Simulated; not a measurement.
Zn₃CdS₄ in 3 trial structures

Zn₃CdS₄ was placed in 3 structures, taken from a database of computed structures, borrowed from other compounds or built from prototypes, and relaxed with PBEsol and then r2SCAN+rVV10 in a plane-wave code, symmetry kept. Energies are static, from a final single point; gaps are the least over its mesh and special points. Computed values for non-magnetic cells; some structures come from databases, others from prototypes and may be hypothetical.

| start | ends in | volume (Å³/atom) | energy, r2SCAN+rVV10 (meV/atom) | gap, r2SCAN+rVV10 (eV) | shaken (PBEsol) |
| --- | --- | --- | --- | --- | --- |
| Na3PSe4 type (No. 217) | I-43m | 17.35 | 735 | metal | falls 508 meV |
| Al3GaN4 type (No. 6) | Pm | 20.67 | 2 | 2.26 | returns (8 atoms) |
| database cell P-43m (8 atoms) | P-43m | 20.67 | 0 | 2.29 | returns (8 atoms) |

Energies count from the lowest cell; the last column tells what a randomly displaced small cell does when relaxed without symmetry, which tests only the distortions that fit it.

The two lowest cells, from database cell P-43m (8 atoms) and Al3GaN4 type (No. 6), differ by 2 meV an atom, too little for a functional to decide. Other structures, not tried here, could lie lower.

The cells shaken are PBEsol's, whose volumes can differ from those tabled by ten per cent. The falls are PBEsol's, in meV an atom on the shaken cell's own mesh; a cell that falls isn't a minimum, and its place in the table may change once it distorts.

The cells in order of energy (the first three):
- database cell P-43m (8 atoms): P-43m, 20.67 Å³ an atom. Zn has 4 S at 2.34 Å; Cd has 4 S at 2.50 Å; S has 3 Zn at 2.34 Å and 1 Cd at 2.50 Å.
- Al3GaN4 type (No. 6): Pm, 20.67 Å³ an atom. Around Zn lie 4 S at 2.30–2.34 Å; around Zn lie 4 S at 2.31–2.36 Å; around Zn lie 4 S at 2.34–2.36 Å; around Cd lie 4 S at 2.49–2.51 Å; around S lie 3 Zn at 2.35–2.36 Å and 1 Cd at 2.51 Å; around S lie 4 Zn at 2.34–2.36 Å; around S lie 2 Zn at 2.30–2.31 Å and 2 Cd at 2.49 Å; around S lie 3 Zn at 2.33–2.34 Å and 1 Cd at 2.50 Å.
- Na3PSe4 type (No. 217): I-43m, 17.35 Å³ an atom. Around Zn lie 8 S at 2.72–2.98 Å; around Cd lie 4 S at 2.43 Å; around S lie 1 Cd at 2.43 Å and 6 Zn at 2.72–2.98 Å.

The lowest symmetric cell:
```xyz
8
Lattice="5.4884 0.0000 0.0000 0.0000 5.4884 0.0000 0.0000 0.0000 5.4884" Properties=species:S:1:pos:R:3 pbc="T T T"
Zn    0.0000    2.7442    2.7442
Zn    2.7442    0.0000    2.7442
Zn    2.7442    2.7442    0.0000
Cd    0.0000    0.0000    0.0000
S     1.4413    1.4413    1.4413
S     4.0471    4.0471    1.4413
S     1.4413    4.0471    4.0471
S     4.0471    1.4413    4.0471
```

The runs are scalar-relativistic, without spin-orbit coupling.

Wall-clock times with 8 atoms in the input: r2SCAN+rVV10 single point (3 runs), 9.7 to 32 s each; r2SCAN+rVV10 relaxation (3 runs), 25 to 72 s each; PBEsol relaxation (6 runs), 8.7 s to 2.5 min each. They ran on 4 threads of Arm Neoverse V1 or Arm Neoverse V2. Launch command: `dft run input.yaml --threads 4 --pin off --max-ram 4608MiB --backend cpu --events-out ev --progress --plain --runs-dir out`. The times give a sense of scale, and aren't a controlled comparison. The hosts were shared with other jobs. The program was a development build.
